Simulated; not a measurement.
# Al2ZnS4: a relaxation, part 3 of 3

The task: find the equilibrium cell of Al2ZnS4.

DFT PBE+D3(BJ), scalar-relativistic, plane waves, PAW. Earlier steps stand in the parts before.

**4. The relaxation**

Input file input.yaml:

```yaml
crystal:
  lattice:
    - [1.823093095, 1.0525632892, 12.0511703625]
    - [-1.823093095, 1.0525632892, 12.0511703625]
    - [0.0, -2.1051265783, 12.0511703625]
  atoms:
    - { symbol: Al, position: [0.2373448016, 0.2373448016, 0.2373448016] }
    - { symbol: Al, position: [0.7626551984, 0.7626551984, 0.7626551984] }
    - { symbol: Zn, position: [0.0, 0.0, 0.0] }
    - { symbol: S, position: [0.1231759145, 0.1231759145, 0.1231759145] }
    - { symbol: S, position: [0.8768240855, 0.8768240855, 0.8768240855] }
    - { symbol: S, position: [0.702774179, 0.702774179, 0.702774179] }
    - { symbol: S, position: [0.297225821, 0.297225821, 0.297225821] }
basis:
  ecutwfc: 420
kpoints:
  mp_grid: { grid: [9, 9, 9] }
hamiltonian:
  xc: pbe
  dispersion: d3bj
scf:
  occupations: { method: gaussian, width: 0.02 }
output:
  forces: true
  stress: true
  eigenvalues: true
relax:
  adjacent_minimum: "off"
  f_tol: 0.005
  max_steps: 80
  cell: { stress_tol: 0.05 }
```

The run is started by

```sh
$ dft run input.yaml --threads 4 --pin off --max-ram 9216MiB --backend cpu --events-out ev --progress --plain --runs-dir out
```

Standard output:

```text
Warning: RAYON_NUM_THREADS=4 ignored (pool sized by the plan → 4); use --threads N
basis.fft_grid_basis auto: the FFT boxes are laid along the combinations [[1, 0, -1], [0, 1, -1], [0, 0, 1]] of the cell's own vectors, 3.646, 3.646 and 12.234 Å long. The dense box has 25×25×90 points. Along the cell's own vectors, as sized, it would have 90×90×90, 12.96 times as many. Of the 12 symmetry operations that the crystal satisfies within crystal.symmetry.tolerance (time reversal apart; of a slab, those that keep its plane) the dense box along the cell's own vectors carries 12, and the one as laid loses 8 of those. basis.fft_grid_basis: typed keeps the cell's own vectors: state it where this run's energies or levels are differenced outside the engine with another run's, or held beside a run that keeps those vectors.
Engine: dft, x86_64-unknown-linux-gnu
Pseudopotentials: kind: paw
Pseudopotential: Al, paw, valence charge 3, recommended cutoff 420 eV (normal), Al.paw
Pseudopotential: Zn, paw, valence charge 12, recommended cutoff 420 eV (normal), Zn.paw
Pseudopotential: S, paw, valence charge 6, recommended cutoff 420 eV (normal), S.paw
Functional definition: PBE
  parameter kappa = 0.804
  parameter beta = 0.06672455060314922
  exchange = pbe_x(kappa = kappa, mu = beta*pi^2/3)
  correlation = pbe_c(beta = beta)
Crystal: 7 atoms, lattice volume = 138.751 Å³
Basis set: ecut = 420 eV, 2681 PW (Γ), FFT grids on a1−a3, a2−a3, a3, exchange–correlation on 50×50×180 points (8 copies of the dense FFT grid, shifted against one another)
Bands: 28, of which v1, the nominal top of the filled ones, is band 21 counted from 1 (20 counted from 0)
Symmetry: 12 space group operations
Space group: R-3m (ITA 166), of the structure as read, at distance tolerance 5.2e-5 Å
k-points: 85 of 729
Non-local potential: Al, projectors of the file, l = 0: 2, l = 1: 2, l = 2: 1
Non-local potential: Zn, projectors of the file, l = 0: 2, l = 1: 2, l = 2: 3, l = 3: 1
Non-local potential: S, projectors of the file, l = 0: 2, l = 1: 2, l = 2: 2
PAW form: soft (Blöchl's): semilocal exchange-correlation on the pseudo side does not see the compensation charge
PAW one-centre angular grid: Al, 110 points (default); XC on 64 Gauss nodes
PAW one-centre angular grid: Zn, 590 points (default); XC on 64 Gauss nodes
PAW one-centre angular grid: S, 110 points (default); XC on 64 Gauss nodes
Initial density: superposition of atomic densities (neutral atoms: chi_scale 0, normalization atom), corrected by the library's trained network
Initial wavefunctions: pseudopotential atomic-orbital guess
Functional: x = pbe(κ = 0.804, μ = 0.2195149727645171), c = pbe(β = 0.06672455060314922)
SCF iter   1: F=—  HF=-8010.748383 eV  |F-HF|=—  |Δ(HF+E_count)|=         —  Δρ=1.13e-3  dr2=2.04e-3  ethr=1.77e-3  ⟨swp⟩=7.5  Hψ=12624  notcnv=0  defer=3
preconditioner: auto → Resta (q_TF=auto, 2.236 Å⁻¹)  ε∞=5.3  [insulator: Δε(μ)=1.559 eV  Ē_g=9.906 eV  σ=0.020 eV  W_gap=1.00  n_scr=32 (ndim 8)  ℏωp=20.4 eV  f_vac=0.012  D(μ)=0.00/eV (n_scr^D=0)  ε∞_Penn≈5.3]
SCF iter   2: F=—  HF=-8010.748106 eV  |F-HF|=—  |Δ(HF+E_count)|=   2.77e-4  Δρ=6.14e-4  dr2=4.46e-4  ethr=4.86e-6  ⟨swp⟩=2.0  Hψ=5123  notcnv=0  defer=144
SCF iter   3: F=—  HF=-8010.748435 eV  |F-HF|=—  |Δ(HF+E_count)|=   3.29e-4  Δρ=2.95e-4  dr2=1.18e-4  ethr=1.06e-6  ⟨swp⟩=2.0  Hψ=3592  notcnv=0  defer=144
SCF iter   4: F=—  HF=-8010.748453 eV  |F-HF|=—  |Δ(HF+E_count)|=   1.79e-5  Δρ=1.04e-4  dr2=2.08e-5  ethr=2.80e-7  ⟨swp⟩=2.0  Hψ=3636  notcnv=0  defer=144
SCF iter   5: F=—  HF=-8010.748436 eV  |F-HF|=—  |Δ(HF+E_count)|=   1.70e-5  Δρ=4.19e-5  dr2=3.82e-6  ethr=4.94e-8  ⟨swp⟩=2.0  Hψ=3580  notcnv=0  defer=144
SCF iter   6: F=—  HF=-8010.748440 eV  |F-HF|=—  |Δ(HF+E_count)|=   3.42e-6  Δρ=1.35e-5  dr2=3.57e-7  ethr=9.09e-9  ⟨swp⟩=2.0  Hψ=3632  notcnv=0  defer=144
SCF iter   7: F=-8010.748440 eV  HF=-8010.748440 eV  |F-HF|=1.83e-8  |Δ(HF+E_count)|=   4.45e-7  Δρ=3.53e-6  dr2=2.29e-8  ethr=2.38e-10  ⟨swp⟩=9.6  Hψ=11499  notcnv=0
SCF 1 converged in 7 iterations: F = -8010.748440 eV  dr2 = 2.29e-8
relax step   1: F+E_penalty+E_count = -8010.74844020 eV  Δ(F+E_penalty+E_count) = +0.000e0 eV  max|allowed force component| = 2.094e-2 eV/Å  Δτ_max = 0.0000 Å  P = -0.036 GPa  Ω = 138.751 Å³  (7 SCF iters, dr2 threshold 1.00e-7 eV, accepted)
Crystal: 7 atoms, lattice volume = 138.342 Å³
Basis set: ecut = 420 eV, 2657 PW (Γ), FFT grids on a1−a3, a2−a3, a3, exchange–correlation on 50×50×180 points (8 copies of the dense FFT grid, shifted against one another)
Initial density: handed on by an earlier stage of this run
Initial wavefunctions: those handed on with the density
iter 1 solved again at ethr=6.91e-7 eV; its pass at ethr=3.10e-3 eV (dr2=2.90e-4 eV) is discarded
SCF iter   1: F=—  HF=-8010.748611 eV  |F-HF|=—  |Δ(HF+E_count)|=         —  Δρ=5.38e-4  dr2=2.90e-4  ethr=6.91e-7  ⟨swp⟩=2.9  Hψ=13054  notcnv=0
preconditioner: auto → Resta (q_TF=auto, 2.237 Å⁻¹)  ε∞=5.3  [insulator: Δε(μ)=1.548 eV  Ē_g=9.912 eV  σ=0.020 eV  W_gap=1.00  n_scr=32 (ndim 8)  ℏωp=20.5 eV  f_vac=0.010  D(μ)=0.00/eV (n_scr^D=0)  ε∞_Penn≈5.3]
SCF iter   2: F=—  HF=-8010.748595 eV  |F-HF|=—  |Δ(HF+E_count)|=   1.61e-5  Δρ=3.10e-4  dr2=9.30e-5  ethr=6.90e-7  ⟨swp⟩=1.0  Hψ=2380  notcnv=0
SCF iter   3: F=—  HF=-8010.748549 eV  |F-HF|=—  |Δ(HF+E_count)|=   4.65e-5  Δρ=1.37e-4  dr2=2.00e-5  ethr=2.21e-7  ⟨swp⟩=2.3  Hψ=4054  notcnv=0
SCF iter   4: F=—  HF=-8010.748539 eV  |F-HF|=—  |Δ(HF+E_count)|=   9.77e-6  Δρ=2.85e-5  dr2=1.47e-6  ethr=4.77e-8  ⟨swp⟩=2.0  Hψ=3825  notcnv=0
SCF iter   5: F=—  HF=-8010.748539 eV  |F-HF|=—  |Δ(HF+E_count)|=   5.96e-7  Δρ=1.18e-5  dr2=2.70e-7  ethr=3.51e-9  ⟨swp⟩=2.4  Hψ=3899  notcnv=0
SCF iter   6: F=-8010.748540 eV  HF=-8010.748540 eV  |F-HF|=2.28e-8  |Δ(HF+E_count)|=   3.41e-7  Δρ=2.20e-6  dr2=9.04e-9  ethr=6.53e-11  ⟨swp⟩=3.2  Hψ=10347  notcnv=0
SCF 2 converged in 6 iterations: F = -8010.748540 eV  dr2 = 9.04e-9
relax step   2: F+E_penalty+E_count = -8010.74853980 eV  Δ(F+E_penalty+E_count) = -9.961e-5 eV  max|allowed force component| = 1.334e-2 eV/Å  Δτ_max = 0.0117 Å  P = -0.001 GPa  Ω = 138.342 Å³  energy of the carried Pulay correction = +9.415e-5 eV  (6 SCF iters, dr2 threshold 2.74e-8 eV, accepted)
Crystal: 7 atoms, lattice volume = 138.522 Å³
Basis set: ecut = 420 eV, 2669 PW (Γ), FFT grids on a1−a3, a2−a3, a3, exchange–correlation on 50×50×180 points (8 copies of the dense FFT grid, shifted against one another)
iter 1 solved again at ethr=2.56e-7 eV; its pass at ethr=3.10e-3 eV (dr2=1.07e-4 eV) is discarded
SCF iter   1: F=—  HF=-8010.748612 eV  |F-HF|=—  |Δ(HF+E_count)|=         —  Δρ=3.54e-4  dr2=1.09e-4  ethr=2.56e-7  ⟨swp⟩=2.7  Hψ=12874  notcnv=0
preconditioner: auto → Resta (q_TF=auto, 2.236 Å⁻¹)  ε∞=5.3  [insulator: Δε(μ)=1.544 eV  Ē_g=9.907 eV  σ=0.020 eV  W_gap=1.00  n_scr=32 (ndim 8)  ℏωp=20.4 eV  f_vac=0.011  D(μ)=0.00/eV (n_scr^D=0)  ε∞_Penn≈5.3]
SCF iter   2: F=—  HF=-8010.748610 eV  |F-HF|=—  |Δ(HF+E_count)|=   2.26e-6  Δρ=2.03e-4  dr2=3.88e-5  ethr=2.56e-7  ⟨swp⟩=1.0  Hψ=2380  notcnv=0
SCF iter   3: F=—  HF=-8010.748583 eV  |F-HF|=—  |Δ(HF+E_count)|=   2.71e-5  Δρ=8.67e-5  dr2=6.77e-6  ethr=9.25e-8  ⟨swp⟩=2.2  Hψ=3887  notcnv=0
SCF iter   4: F=—  HF=-8010.748575 eV  |F-HF|=—  |Δ(HF+E_count)|=   7.39e-6  Δρ=1.65e-5  dr2=5.28e-7  ethr=1.61e-8  ⟨swp⟩=2.0  Hψ=3825  notcnv=0
SCF iter   5: F=—  HF=-8010.748575 eV  |F-HF|=—  |Δ(HF+E_count)|=   2.57e-7  Δρ=6.02e-6  dr2=6.33e-8  ethr=1.26e-9  ⟨swp⟩=2.0  Hψ=4030  notcnv=0
SCF iter   6: F=-8010.748576 eV  HF=-8010.748576 eV  |F-HF|=8.95e-9  |Δ(HF+E_count)|=   4.10e-8  Δρ=1.50e-6  dr2=5.60e-9  ethr=2.65e-11  ⟨swp⟩=5.0  Hψ=8544  notcnv=0
SCF 3 converged in 6 iterations: F = -8010.748576 eV  dr2 = 5.60e-9
relax step   3: F+E_penalty+E_count = -8010.74857551 eV  Δ(F+E_penalty+E_count) = -3.571e-5 eV  max|allowed force component| = 3.601e-3 eV/Å  Δτ_max = 0.0069 Å  P = +0.011 GPa  Ω = 138.522 Å³  energy of the carried Pulay correction = +5.270e-5 eV  (6 SCF iters, dr2 threshold 1.11e-8 eV, accepted)
Initial wavefunctions: pseudopotential atomic-orbital guess (no wavefunctions were taken with the density)
iter 1 solved again at ethr=3.34e-7 eV; its pass at ethr=3.10e-3 eV (dr2=1.40e-4 eV) is discarded
SCF iter   1: F=—  HF=-8010.748559 eV  |F-HF|=—  |Δ(HF+E_count)|=         —  Δρ=3.99e-6  dr2=1.78e-8  ethr=3.34e-7  ⟨swp⟩=3.0  Hψ=19283  notcnv=0
eigensolver tolerance schedule: the retry pair's looser diagonalisation over-reported the residual by 7871.27 of it (diagonalisation noise at 5.61 of the residual, at the tolerance the schedule requests for it); recorded, not acted on — ethr = c·dr2/N_el stays at c = 1.0e-1
preconditioner: auto → Resta (q_TF=auto, 2.236 Å⁻¹)  ε∞=5.3  [insulator: Δε(μ)=1.547 eV  Ē_g=9.909 eV  σ=0.020 eV  W_gap=1.00  n_scr=32 (ndim 8)  ℏωp=20.4 eV  f_vac=0.011  D(μ)=0.00/eV (n_scr^D=0)  ε∞_Penn≈5.3]
SCF iter   2: F=—  HF=-8010.748527 eV  |F-HF|=—  |Δ(HF+E_count)|=   3.21e-5  Δρ=2.71e-6  dr2=9.80e-9  ethr=4.25e-11  ⟨swp⟩=3.0  Hψ=5610  notcnv=0
SCF iter   3: F=—  HF=-8010.748527 eV  |F-HF|=—  |Δ(HF+E_count)|=   2.31e-9  Δρ=1.13e-6  dr2=1.97e-9  ethr=2.33e-11  ⟨swp⟩=2.4  Hψ=3852  notcnv=0
SCF iter   4: F=—  HF=-8010.748527 eV  |F-HF|=—  |Δ(HF+E_count)|=   3.14e-9  Δρ=6.67e-7  dr2=6.70e-10  ethr=4.68e-12  ⟨swp⟩=2.0  Hψ=4005  notcnv=0
SCF iter   5: F=—  HF=-8010.748527 eV  |F-HF|=—  |Δ(HF+E_count)|=  4.55e-12  Δρ=2.78e-7  dr2=1.51e-10  ethr=1.60e-12  ⟨swp⟩=2.0  Hψ=3817  notcnv=0
SCF iter   6: F=-8010.748527 eV  HF=-8010.748527 eV  |F-HF|=3.46e-11  |Δ(HF+E_count)|=  2.61e-10  Δρ=9.21e-8  dr2=2.37e-11  ethr=1.00e-12  ⟨swp⟩=4.1  Hψ=8166  notcnv=0
SCF 4 converged in 6 iterations: F = -8010.748527 eV  dr2 = 2.37e-11
relax step   4: F+E_penalty+E_count = -8010.74852668 eV  Δ(F+E_penalty+E_count) = +4.883e-5 eV  max|allowed force component| = 3.579e-3 eV/Å  Δτ_max = 0.0000 Å  P = +0.010 GPa  Ω = 138.522 Å³  stress off target by 2.36e-2 GPa  SCF on the basis re-selected at this cell (its energy is not comparable with the rows above)  (6 SCF iters)
basis re-selected at this cell: Δ(F+E_penalty+E_count) = +4.883e-5 eV, ΔP = -0.000 GPa vs the last step (what re-selecting the basis moved, of the pressure what is left beyond the Pulay correction that the steps carried, after the strain that the cell walked since its last selection, with what the two solves' SCF thresholds leave and, on support functions, any second-order correction that the steps lacked; it is no measure of the basis error at this ecutwfc). This SCF's stress stands 2.36e-2 GPa from its target on what of the cell is left free (relax.cell.stress_tol is 5.00e-2 GPa) and its largest allowed force component is 3.58e-3 eV/Å (relax.f_tol is 5.00e-3 eV/Å): within both
SCF converged after 6 iterations
Free energy (F): -8010.748527 eV
Harris-Foulkes:  -8010.748527 eV  (|F-HF|=3.46e-11)
Internal energy: -8010.748527 eV  (E = F + TS)
E sigma→0 (E₀):  -8010.748527 eV
Fermi energy:    6.659188 eV
--- Per-component energies (eV) ---
  E_band       = 4.124122
  E_kinetic    = 609.351747
  E_local      = -3773.491644  (includes V_loc(G=0)·N_el)
  E_nonlocal   = 750.688556
  E_hartree    = 1653.946248
  E_xc         = -606.639981
  E_vxc        = -461.713937  (∫ρ·V_xc dr)
  E_paw        = -5166.679936  (= ΣΔE_a)
  E_vpaw       = -428.602789  (= ΣTr[D̂ρ^β])
  E_aug_tail   = -0.000365  (compensation charges beyond the density's cutoff)
  E_ewald      = -1475.811683
  E_disp       = -2.111468  (pairwise vdW)
  E_smearing   = -0.000000  (= −TS)
  E_closure    = -0.000000  (closes the sum)
  Σ components = -8010.748527   (vs F -8010.748527, Δ=0.00e0)
--- Forces (eV/Å), atoms counted from 1 ---
  atom   1  Al     0.00000000    -0.00000000    -0.00357913
  atom   2  Al    -0.00000000     0.00000000     0.00357913
  atom   3  Zn    -0.00000000     0.00000000    -0.00000000
  atom   4  S      0.00000000    -0.00000000    -0.00036587
  atom   5  S     -0.00000000     0.00000000     0.00036587
  atom   6  S     -0.00000000    -0.00000000    -0.00002620
  atom   7  S      0.00000000     0.00000000     0.00002620
  max |Σ_I F_I| component: 1.30e-18 eV/Å
--- Stress (GPa, compression-positive) ---
        0.003845       0.000000       0.000000
        0.000000       0.003845       0.000000
        0.000000       0.000000       0.023627
  P = ⅓ Tr σ = 0.0104 GPa (0.104 kbar)
--- Band table (eV; the first three rows and the last of 85) ---
  k-point 0: bands = ["-8.4993", "-8.2614", "-7.3759", "-6.2314", "-0.8560", "-0.3225", "-0.3225", "0.0758", "0.0758", "0.3891", "1.4093", "2.1674", "3.2985", "3.2985", "3.3950", "3.3950", "4.4354", "5.4953", "5.4953", "5.8176", "5.8176", "7.8900", "8.3472", "9.8534", "10.5425", "10.5425", "10.5969", "10.7688"]
  k-point 1: bands = ["-8.3927", "-8.1623", "-7.2745", "-6.1901", "-0.7614", "-0.3492", "-0.3012", "0.0626", "0.0719", "0.4137", "1.4106", "2.1222", "2.7318", "2.8260", "3.1468", "3.2577", "4.3775", "4.7691", "5.2153", "5.4303", "5.8837", "8.5393", "8.8992", "10.0263", "10.2794", "10.5363", "10.8686", "11.1455"]
  k-point 2: bands = ["-8.0955", "-7.8897", "-6.9953", "-6.0918", "-0.5556", "-0.3683", "-0.2535", "0.0179", "0.0726", "0.4175", "0.9177", "1.4826", "2.0545", "2.3808", "2.8131", "2.9435", "3.6874", "4.0837", "4.7226", "4.7265", "5.8617", "8.6514", "8.8675", "9.8262", "10.3602", "10.9629", "11.4537", "11.5330"]
  k-point 84: bands = ["-8.3627", "-8.2089", "-7.2409", "-6.2119", "-0.6762", "-0.3595", "-0.3012", "0.0615", "0.0719", "0.5517", "0.8272", "2.6205", "2.6446", "3.1426", "3.1606", "3.2625", "3.8745", "4.8444", "5.2129", "5.4300", "5.8854", "8.7763", "8.8606", "9.9843", "10.2708", "10.3711", "10.9338", "11.0657"]
--- Relaxed structure (3 steps of the walk, 3 accepted, 1 SCFs on fresh bases) ---
  F+E_penalty+E_count = -8010.74852668 eV   max|allowed force component| = 3.579e-3 eV/Å   (the final SCF, on the basis selected at the relaxed cell)
  cell:  # Å, volume = 138.5220 Å³
    - [1.8222883983793627, 1.052098697362111, 12.04186880132243]
    - [-1.8222883983793627, 1.052098697362111, 12.04186880132243]
    - [2.2408388252906186e-34, -2.1041973946742596, 12.041868801326794]
  atoms:
    - { symbol: Al, position: [0.23728624191804099, 0.23728624191804099, 0.23728624191804099] }
    - { symbol: Al, position: [0.7627137580819588, 0.7627137580819588, 0.7627137580819588] }
    - { symbol: Zn, position: [1.1995539463458865e-20, 1.1995539463458863e-20, 1.1995539463583182e-20] }
    - { symbol: S, position: [0.12330844191704948, 0.12330844191704948, 0.1233084419170495] }
    - { symbol: S, position: [0.8766915580829505, 0.8766915580829505, 0.8766915580829505] }
    - { symbol: S, position: [0.7027719672892951, 0.7027719672892951, 0.7027719672892951] }
    - { symbol: S, position: [0.2972280327107047, 0.2972280327107047, 0.2972280327107047] }
```

It took 25 s on 4 threads of an x86-64 CPU, shared host; peak memory 0.7 GiB.

The steps of the relaxation:

| step | E - E(step 1) (eV/cell) | largest force component (eV/Å) | pressure (GPa) | volume (Å³) |
| --- | --- | --- | --- | --- |
| 1 | 0.0000 | 0.0209 | -0.04 | 138.75 |
| 2 | -0.0001 | 0.0133 | 0.00 | 138.34 |
| 3 | -0.0001 | 0.0036 | 0.01 | 138.52 |
| 4 | -0.0001 | 0.0036 | 0.01 | 138.52 |

Step 1 is the start. Step 4 repeats the geometry before it on a plane-wave basis chosen anew for that cell, so its energy need not be comparable with the rows above.

Lengths and angles in the start's conventional setting:

|  | before | after | change |
| --- | --- | --- | --- |
| a (Å) | 3.646 | 3.645 | 0.0 % |
| b (Å) | 3.646 | 3.645 | 0.0 % |
| c (Å) | 36.154 | 36.126 | -0.1 % |
| volume (Å³/atom) | 19.82 | 19.79 | -0.2 % |
| shortest distance (Å) | 2.165 | 2.165 | 0.0 % |
| space group (0.01 Å) | R-3m | R-3m | same |

The run keeps the 12 symmetry operations of the start, so it could not have lowered the symmetry.

**5. Outcome**

What follows sums up all 3 parts. Changes of volume or cell count from the first structure of part 1.

```
                   quantity                                                                        value
relaxed cell (conventional)  a = 3.645 Å, b = 3.645 Å, c = 36.126 Å, α = 90.00°, β = 90.00°, γ = 120.00°
       space group (0.01 Å)                                                               R-3m (No. 166)
                     volume                                                                19.79 Å³/atom
            gap on the mesh                                                                      1.55 eV
```

In words: The relaxed volume is 4.0 % smaller than at the start.

The gaps are Kohn-Sham values of a semilocal functional, not quasiparticle or optical gaps. Such gaps usually fall short of the measured ones.
